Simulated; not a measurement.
Ti2Sn under pressure: fit and missing row

Ti2Sn, P6_3/mmc, a = 4.730 Å, c = 5.618 Å. The structure is a COD entry; whether it is the stable form wasn't checked. The program: r2SCAN, PAW, 500 eV, Γ-centred 12×12×6 mesh on 6 atoms, Gaussian smearing 0.10 eV; no spin polarisation. Cell and atoms are relaxed at each pressure, and no other structure is tried, so the rows at high pressure may lie past a change of phase.

```
V (Å³/atom) P (GPa)
     12.724    90.00
     14.197    50.01
     15.631    24.98
     16.711    11.99
          ?     4.00
     18.000     1.00
     18.144     0.00
     18.296    -1.00
```

Question: Take V0 = 18.144 Å³/atom, fit the third-order Birch–Murnaghan form to the other rows, and predict the missing volume.

Answer: With the Eulerian strain f = ½[(V0/V)^(2/3) − 1] and y = P/[3f(1 + 2f)^(5/2)], the form is the line y = B0 + 1.5 B0 (B0′ − 4) f. Rows (f, y): 0.13345, 124.4; 0.08884, 124.7; 0.05225, 124.3; 0.02819, 123.6; 0.00266, 123.7; -0.00277, 122.0. Means f = 0.05044, y = 123.78; Σ(Δf)² = 0.01398, ΣΔfΔy = 0.1903; the slope is their ratio. y = 123.1 + 13.61 f GPa, so B0 = 123.1 GPa and B0′ = 4 + 2 × (13.61)/(3 × 123.1) = 4.07. P = 4.00 GPa is met at f = 0.01028 (y = 123.24), so V = V0 (1 + 2f)^(−3/2) = 17.598 Å³/atom. The run gave 17.598 Å³/atom, the same to the digits shown.

The mesh isn't the same in all rows (12×12×6, 12×12×8).

Timing: 8 of the runs behind this (inputs of 6 atoms) took 3.1 to 5.5 min of wall time each (median 3.7 min), on one thread of Arm Neoverse V1 or Arm Neoverse V2. Of these: r2SCAN cell relaxation, 4.6 min. Launch command: `dft run input.yaml --threads 1 --pin off --max-ram 2560MiB --backend cpu --events-out ev --progress --plain --runs-dir out`. The hosts were shared with other jobs. The program was a development build.
